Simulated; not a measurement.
## All-electron card of La₂SeO₂

```
CELL_PARAMETERS angstrom
4.07000 0.00000 0.00000
-2.03500 3.52472 0.00000
0.00000 0.00000 7.12400
ATOMIC_POSITIONS crystal
La 0.33333 0.66667 0.29000
La 0.66667 0.33333 0.71000
Se 0.00000 0.00000 0.00000
O 0.33333 0.66667 0.62000
O 0.66667 0.33333 0.38000
```

Atom numbers follow the list: La1, La2, Se3, O4, O5.

The cell is COD entry 2310832, as deposited and not checked against the literature; nothing was relaxed.

No spin–orbit coupling, which matters for the heavy atoms here.

All numbers are computed: DFT, PBE, all-electron LAPW, scalar-relativistic; DFT, PBE, PAW with the program's default frozen-core files, scalar-relativistic.

For LAPW: a Γ-centred 6×6×3 k mesh, Fermi–Dirac smearing of 0.03 eV, basis error target 0.5 meV/atom, no spin polarisation. PAW takes a cutoff of 420 eV at this cell. The runs share mesh, smearing and spin set-up. Values come from LAPW unless marked.

```json
{
 "Stress xx, yy, zz (compression positive)": "2.69, 2.69, 3.35 GPa",
 "Pressure at this cell": "2.91 GPa",
 "Smallest direct gap on the path": "2.53 eV",
 "Bader charges (from the PAW run)": "La1 +1.94, Se3 -1.25, O4 -1.32 e",
 "Largest force": "0.00634 Ha/bohr on La1",
 "Volume per atom": "137.9 bohr³"
}
```

Task: Predict this quantity. Löwdin charges (with 0.08 e of the cell spilling out of the atomic basis, so their sizes and signs hang on that basis).

Result: La1 0.80, Se3 -0.38, O4 -0.57 e.

Task: Predict this quantity. Band gap.

Result: 2.41 eV, indirect from A (0, 0, 0.5) to Γ.

Cost: of two timed runs behind this (inputs of 5 atoms), the shorter took 30 s of wall time and the longer 66 s, on 2 threads (processor not recorded). The program was a development build.
